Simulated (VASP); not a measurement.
# Si2N2O (Sinoite) (Cmc2_1) in VASP: further runs

The runs below take Si2N2O (Sinoite) through single point, with PBEsol.

All numbers are computed with VASP 6.6.1; they aren't measurements. Logs are shortened: lines on timing, memory, paths and dates and some standing lists are left out, and cuts for length are marked.

### 1 Starting point

Symmetry: Cmc2_1, No. 36, orthorhombic system. Conventional cell: a = 8.869 Å, b = 5.493 Å, c = 4.849 Å, α = 90.00°, β = 90.00°, γ = 90.00°. Si (site symmetry 1) has 1 O at 1.65 Å and 3 N at 1.67 to 1.76 Å as nearest neighbours. O (site symmetry m) has 2 Si at 1.65 Å as nearest neighbours. Around N (site symmetry 1) lie 3 Si at 1.67 to 1.76 Å.

### 2 Single point, PBEsol

Input file INCAR:

```
SYSTEM = Si2N2O
PREC = Accurate
ENCUT = 450
EDIFF = 1E-5
ISMEAR = 0
SIGMA = 0.05
LREAL = .False.
LASPH = .True.
NELM = 100
ALGO = Normal
ISIF = 2
LWAVE = .False.
LCHARG = .False.
GGA = PS
NBANDS = 35
ADDGRID = .False.
```

Input file KPOINTS:

```
regular mesh
0
Gamma
  3 3 3
  0 0 0
```

Input file POSCAR:

```
Si2N2O
1.0
    4.4345000000     -2.7465000000      0.0000000000
    4.4345000000      2.7465000000      0.0000000000
    0.0000000000      0.0000000000      4.8490000000
Si O N
4 2 4
Direct
    0.0278000000      0.3338000000      0.2310000000
    0.9722000000      0.6662000000      0.7310000000
    0.6662000000      0.9722000000      0.2310000000
    0.3338000000      0.0278000000      0.7310000000
    0.7875000000      0.2125000000      0.2700000000
    0.2125000000      0.7875000000      0.7700000000
    0.0913000000      0.3441000000      0.8760000000
    0.9087000000      0.6559000000      0.3760000000
    0.6559000000      0.9087000000      0.8760000000
    0.3441000000      0.0913000000      0.3760000000
```

Potentials or basis: VASP PAW PBE potentials, release 64 (Si, O, N).

On the command line:

```
cat potpaw_PBE.64/Si/POTCAR potpaw_PBE.64/O/POTCAR potpaw_PBE.64/N/POTCAR > POTCAR
mpirun -np 1 vasp_std > vasp.out
```

OUTCAR:

```text
SYSTEM = Si2N2O
   PREC = Accurate
   ENCUT = 450
   EDIFF = 1E-5
   ISMEAR = 0
   LREAL = .False.
   LASPH = .True.
   NELM = 100
   ISIF = 2
   GGA = PS

 Found      8 irreducible k-points:

 Following reciprocal coordinates:
            Coordinates               Weight
  0.000000  0.000000  0.000000      1.000000
  0.333333 -0.000000  0.000000      4.000000
  0.333333  0.333333  0.000000      2.000000
 -0.333333  0.333333  0.000000      2.000000
  0.000000  0.000000  0.333333      2.000000
  0.333333 -0.000000  0.333333      8.000000
   k-points           NKPTS =      8   k-points in BZ     NKDIM =      8   number of bands    NBANDS=     35
   number of dos      NEDOS =    301   number of ions     NIONS =     10
   total plane-waves  NPLWV =  46656
   dimension x,y,z NGX =    36 NGY =   36 NGZ =   36
   dimension x,y,z NGXF=    72 NGYF=   72 NGZF=   72
   ions per type =               4   2   4
   NGX,Y,Z   is equivalent  to a cutoff of  11.47, 11.47, 12.34 a.u.
   NGXF,Y,Z  is equivalent  to a cutoff of  22.95, 22.95, 24.68 a.u.
 SYSTEM =  Si2N2O
   PREC   = accura    normal or accurate (medium, high low for compatibility)
   ISTART =      0    job   : 0-new  1-cont  2-samecut
   ICHARG =      2    charge: 1-file 2-atom 10-const
   ISPIN  =      1    spin polarized calculation?
   LNONCOLLINEAR =      F non collinear calculations
   LSORBIT =      F    spin-orbit coupling
   LASPH  =      T    aspherical Exc in radial PAW
   ENCUT  =  450.0 eV  33.07 Ry    5.75 a.u.   9.02  9.02  8.39*2*pi/ulx,y,z
   NELM   =    100;   NELMIN=  2; NELMDL= -5     # of ELM steps
   EDIFF  = 0.1E-04   stopping-criterion for ELM
   LREAL  =      F    real-space projection
   EDIFFG = 0.1E-03   stopping-criterion for IOM
   NSW    =      0    number of steps for IOM
   IBRION =     -1    ionic relax: 0-MD 1-quasi-New 2-CG
   NFREE  =      0    steps in history (QN), initial steepest desc. (CG)
   ISIF   =      2    stress and relaxation
   ISYM   =      2    0-nonsym 1-usesym 2-fastsym
   POTIM  = 0.5000    time-step for ionic-motion
   TEBEG  =    0.0;   TEEND  =   0.0 temperature during run
   PSTRESS=    0.0 pullay stress
   NELECT =      48.0000    total number of electrons
   NUPDOWN=      -1.0000    fix difference up-down
   EMIN   =  10.00;   EMAX   =-10.00  energy-range for DOS
   EFERMI =   0.00;   METHOD = LEGACY
   ISMEAR =     0;   SIGMA  =   0.05  broadening in eV -4-tet -1-fermi 0-gaus
   EFERMI_NEDOS =   21; number of points for ismear=-14 and -15
   IALGO  =     38    algorithm
   IMIX   =      4    mixing-type and parameters
     AMIX     =   0.40;   BMIX     =  1.00
     AMIX_MAG =   1.60;   BMIX_MAG =  1.00
  volume/ion in A,a.u.               =      11.81        79.71
  Fermi-wavevector in a.u.,A,eV,Ry     =   1.212606  2.291493 20.006192  1.470414
  Thomas-Fermi vector in A             =   2.348085
   LORBIT       =      0    0 simple, 1 ext, 2 COOP (PROOUT), +10 PAW based schemes
   GGA     = PS    functional components
   LHFCALC =     F    Hartree Fock is set to
   AEXX    =    0.0000 exact exchange contribution
   IVDW    =     0    specifies the selected vdW correction
   LEPSILON=     F    determine dielectric tensor
   LRPA    =     F    only Hartree local field effects (RPA)
 non-spin polarized calculation
 Gauss-broadening in eV      SIGMA  =   0.05
  energy-cutoff  :      450.00
  volume of cell :      118.12
 maximum number of plane-waves:      2581
   NGX = 19   NGY = 19   NGZ = 17

 number of electron      48.0000001 magnetization

 Free energy of the ion-electron system (eV)
  ---------------------------------------------------
  ext. energy  EPLUGINS =         0.00000000
  ---------------------------------------------------
  free energy    TOTEN  =       -84.81985755 eV

  energy without entropy =      -84.81985755  energy(sigma->0) =      -84.81985755

 E-fermi :   4.1869     XC(G=0): -10.0101

 val. band max:        3.9651572345   @ k =   0.0000   0.0000   0.0000
 cond. band min:       9.0636610183   @ k =   0.0000   0.0000   0.0000
 fundamental gap:      5.0985037838
 Fermi energy:         4.1868509147

 k-point     1 :       0.0000    0.0000    0.0000
  band No.  band energies     occupation
      1     -15.0660      2.00000
      2     -14.4490      2.00000
      3     -12.2879      2.00000
      4     -10.5652      2.00000
      5     -10.5302      2.00000
      6     -10.4079      2.00000
      7      -5.1496      2.00000
      8      -4.7497      2.00000
      9      -4.4085      2.00000
     10      -2.4090      2.00000
     11      -1.6460      2.00000
     12      -1.6073      2.00000
     13      -1.1492      2.00000
     14      -0.5760      2.00000
     15      -0.0739      2.00000
     16       0.7954      2.00000
     17       1.3232      2.00000
     18       1.7809      2.00000
     19       1.9527      2.00000
     20       2.1863      2.00000
     21       2.4276      2.00000
     22       2.8087      2.00000
     23       3.0652      2.00000
     24       3.9652      2.00000
     25       9.0637      0.00000
     26      10.3208      0.00000
     27      10.4690      0.00000
     28      11.4165      0.00000
     29      11.8549      0.00000
     30      12.3199      0.00000
     31      12.6807      0.00000
     32      12.7022      0.00000
     33      12.7085      0.00000
     34      13.3748      0.00000
     35      14.0506      0.00000

 k-point     2 :       0.3333   -0.0000    0.0000
  band No.  band energies     occupation
      1     -14.8911      2.00000
      2     -14.4784      2.00000
      3     -12.2652      2.00000
      4     -11.6488      2.00000
      5     -10.2630      2.00000
      6     -10.0206      2.00000
      7      -4.9511      2.00000
      8      -4.3668      2.00000
      9      -3.4739      2.00000
     10      -2.7339      2.00000
     11      -2.0342      2.00000
     12      -1.6626      2.00000
     13      -1.0926      2.00000
     14      -0.3690      2.00000
     15       0.1792      2.00000
     16       0.4155      2.00000
     17       1.1792      2.00000
     18       1.2610      2.00000
     19       1.6826      2.00000
     20       1.8825      2.00000
     21       2.2384      2.00000
     22       2.7487      2.00000
     23       3.1383      2.00000
     24       3.6975      2.00000
     25      10.2515      0.00000
     26      10.5541      0.00000
     27      11.0082      0.00000
     28      11.3718      0.00000
     29      11.7617      0.00000
     30      12.2424      0.00000
     31      12.6869      0.00000
     32      13.0672      0.00000
     33      13.2005      0.00000
     34      13.5429      0.00000
     35      13.9642      0.00000

 k-point     3 :       0.3333    0.3333    0.0000
  band No.  band energies     occupation
      1     -14.7866      2.00000
      2     -14.4628      2.00000
      3     -12.8957      2.00000
      4     -10.5303      2.00000
      5     -10.5225      2.00000
      6     -10.3767      2.00000
      7      -5.0656      2.00000
      8      -4.0329      2.00000
      9      -3.6512      2.00000
     10      -2.6352      2.00000
     11      -2.1511      2.00000
     12      -1.6166      2.00000
     13      -1.1276      2.00000
     14      -0.9778      2.00000
     15       0.4926      2.00000
     16       0.7582      2.00000
     17       1.0924      2.00000
     18       1.2424      2.00000
     19       1.5918      2.00000
     20       1.9605      2.00000
     21       2.2060      2.00000
     22       2.9428      2.00000
     23       3.3539      2.00000
     24       3.6469      2.00000
     25       9.9109      0.00000
     26      10.3563      0.00000
     27      10.7935      0.00000
     28      11.4345      0.00000
     29      11.6588      0.00000
     30      12.1733      0.00000
     31      12.3028      0.00000
     32      13.1166      0.00000
     33      13.1363      0.00000
     34      13.7213      0.00000
     35      13.8382      0.00000

 k-point     4 :      -0.3333    0.3333    0.0000
  band No.  band energies     occupation
      1     -14.7351      2.00000
      2     -14.4750      2.00000
      3     -12.7599      2.00000
      4     -11.3891      2.00000
      5     -10.2839      2.00000
      6     -10.0601      2.00000
      7      -4.9874      2.00000
      8      -3.3314      2.00000
      9      -3.0144      2.00000
     10      -2.9698      2.00000
     11      -2.6681      2.00000
     12      -2.1025      2.00000
     13      -0.8569      2.00000
     14      -0.5765      2.00000
     15       0.1961      2.00000
     16       0.5701      2.00000
     17       1.0246      2.00000
     18       1.2369      2.00000
     19       1.4857      2.00000
     20       2.0599      2.00000
     21       2.1126      2.00000
     22       2.6775      2.00000
     23       3.2971      2.00000
     24       3.3242      2.00000
     25      10.5366      0.00000
     26      10.9120      0.00000
     27      11.1413      0.00000
     28      11.3678      0.00000
     29      12.0701      0.00000
     30      12.1160      0.00000
     31      12.5330      0.00000
     32      12.8063      0.00000
     33      13.3535      0.00000
     34      13.7622      0.00000
     35      13.8652      0.00000

 k-point     5 :       0.0000    0.0000    0.3333
  band No.  band energies     occupation
      1     -14.8868      2.00000
      2     -14.5765      2.00000
      3     -12.0016      2.00000
      4     -11.1308      2.00000
      5     -10.4689      2.00000
      6     -10.4505      2.00000
      7      -5.5511      2.00000
      8      -5.4223      2.00000
      9      -2.8893      2.00000
     10      -2.3335      2.00000
     11      -1.8386      2.00000
     12      -1.4273      2.00000
     13      -0.5808      2.00000
     14      -0.1097      2.00000
     15       0.0195      2.00000
     16       0.2959      2.00000
     17       1.2427      2.00000
     18       1.3700      2.00000
     19       1.9490      2.00000
     20       2.1353      2.00000
     21       2.1356      2.00000
     22       2.6377      2.00000
     23       3.4812      2.00000
     24       3.9161      2.00000
     25      10.1991      0.00000
     26      10.2077      0.00000
     27      10.2203      0.00000
     28      10.4175      0.00000
     29      11.0245      0.00000
     30      11.1762      0.00000
     31      11.9070      0.00000
     32      13.0063      0.00000
     33      13.0484      0.00000
     34      13.9143      0.00000
     35      14.0679      0.00000

 k-point     6 :       0.3333   -0.0000    0.3333
  band No.  band energies     occupation
      1     -14.7628      2.00000
      2     -14.5555      2.00000
      3     -11.9297      2.00000
      4     -11.3415      2.00000
      5     -10.9495      2.00000
      6     -10.4989      2.00000
      7      -4.9462      2.00000
      8      -4.3810      2.00000
      9      -2.9261      2.00000
     10      -2.2494      2.00000
     11      -1.8100      2.00000
     12      -1.2376      2.00000
     13      -1.0495      2.00000
     14      -0.7729      2.00000
     15      -0.0503      2.00000
     16       0.3187      2.00000
     17       0.8862      2.00000
     18       1.2814      2.00000
     19       1.8116      2.00000
     20       1.9116      2.00000
     21       2.1814      2.00000
     22       2.6454      2.00000
     23       3.2833      2.00000
     24       3.5838      2.00000
     25      10.0747      0.00000
     26      10.4051      0.00000
     27      10.8026      0.00000
     28      11.1751      0.00000
     29      11.4085      0.00000
     30      11.7749      0.00000
     31      12.2876      0.00000
     32      12.7645      0.00000
     33      13.3619      0.00000
     34      13.7296      0.00000
     35      14.2774      0.00000

 [... further k-points ...]

------------------------ aborting loop because EDIFF is reached ----------------------------------------

  FORCE on cell =-STRESS in cart. coord.  units (eV):
  Direction    XX          YY          ZZ          XY          YZ          ZX
  --------------------------------------------------------------------------------------
  -------------------------------------------------------------------------------------
  Total       -0.1009894      5.6034537      0.0595329      0.0000000      0.0000000      0.0000000
  in kB       -1.3698717     76.0081096      0.8075345      0.0000000      0.0000000      0.0000000
  external PRESSURE =      25.1485908 kB  Pullay stress =       0.0000000 kB

 VOLUME and BASIS-vectors are now :
 -----------------------------------------------------------------------------
  energy-cutoff  :      450.00
  volume of cell :      118.12
      direct lattice vectors                 reciprocal lattice vectors
     4.434500000 -2.746500000  0.000000000     0.112752283 -0.182049882  0.000000000
     4.434500000  2.746500000  0.000000000     0.112752283  0.182049882  0.000000000
     0.000000000  0.000000000  4.849000000     0.000000000  0.000000000  0.206228088

 POSITION                                       TOTAL-FORCE (eV/Angst)
 -----------------------------------------------------------------------------------
      1.60352      0.84043      1.12012        -1.688610     -0.759224     -1.258419
      7.26548     -0.84043      3.54462         1.688610      0.759224     -1.258419
      7.26548      0.84043      1.12012         1.688610     -0.759224     -1.258419
      1.60352     -0.84043      3.54462        -1.688610      0.759224     -1.258419
      4.43450     -1.57924      1.30923        -0.000000     -0.109659      0.135905
      4.43450      1.57924      3.73373        -0.000000      0.109659      0.135905
      1.93078      0.69432      4.24772        -0.540151     -0.749491      1.190466
      6.93822     -0.69432      1.82322         0.540151      0.749491      1.190466
      6.93822      0.69432      4.24772         0.540151     -0.749491      1.190466
      1.93078     -0.69432      1.82322        -0.540151      0.749491      1.190466
 -----------------------------------------------------------------------------------
    total drift:                               -0.000001     -0.000000     -0.000039

  FREE ENERGIE OF THE ION-ELECTRON SYSTEM (eV)
  ---------------------------------------------------
  free  energy   TOTEN  =       -84.8198575473 eV

  energy  without entropy=      -84.8198575473  energy(sigma->0) =      -84.81985755
```

Wall time 18 s (1 thread of Intel Xeon Platinum 8488C (Sapphire Rapids), shared host); peak memory 0.2 GiB.

These settings aren't checked as converged: the numbers below hold their error.

What came out:

```yaml
Free_energy: -84.8199 eV
Largest_force: 2.239 eV/Å
Band_gap_on_the_k_mesh: 5.10 eV, direct
```

Caveat: the k mesh is coarse (spacing up to 0.45 Å⁻¹), so the values aren't converged; the cutoff is under 1.25 times the usual one of these potentials, so pressure, stress and relaxed cells hold a basis-set (Pulay) error; the PAW data sets were made with another functional, which shifts forces and pressure a little.

### 3 Single point, PBEsol

INCAR: that of step 2 with these lines changed.

```diff
@@ -3,3 +3,3 @@
 ENCUT = 450
-EDIFF = 1E-5
+EDIFF = 1E-7
 ISMEAR = 0
@@ -15,2 +15,2 @@
 NBANDS = 35
-ADDGRID = .False.
+ADDGRID = .True.
```

KPOINTS is that of step 2.

POSCAR is that of step 2.

Potentials or basis: VASP PAW PBE potentials, release 64 (Si, O, N).

On the command line:

```
cat potpaw_PBE.64/Si/POTCAR potpaw_PBE.64/O/POTCAR potpaw_PBE.64/N/POTCAR > POTCAR
mpirun -np 1 vasp_std > vasp.out
```

Wall time 25 s (1 thread of Intel Xeon Platinum 8488C (Sapphire Rapids), shared host); peak memory 0.27 GiB.

The run converged, but some of its settings lie outside the range that counts as converged, so its numbers aren't taken as properties of the crystal.

What came out:

```
Free energy            : -84.8199 eV
Largest force          : 2.238 eV/Å
Band gap on the k mesh : 5.10 eV, direct
```

Caveat: the k mesh is coarse (spacing up to 0.45 Å⁻¹), so the values aren't converged; the cutoff is under 1.25 times the usual one of these potentials, so pressure, stress and relaxed cells hold a basis-set (Pulay) error; the PAW data sets were made with another functional, which shifts forces and pressure a little.

### 4 For comparison

An earlier run on the cell as given: functional PBE; potentials or basis VASP PAW PBE potentials, release 64 (Si, O, N); cutoff 520 eV; k mesh 6 × 6 × 6; occupations fermi-dirac, width 0.05 eV; no spin polarisation.

* Pressure: 6.2 GPa
* Largest force: 2.204 eV/Å
* Band gap on the k mesh: 5.21 eV, direct
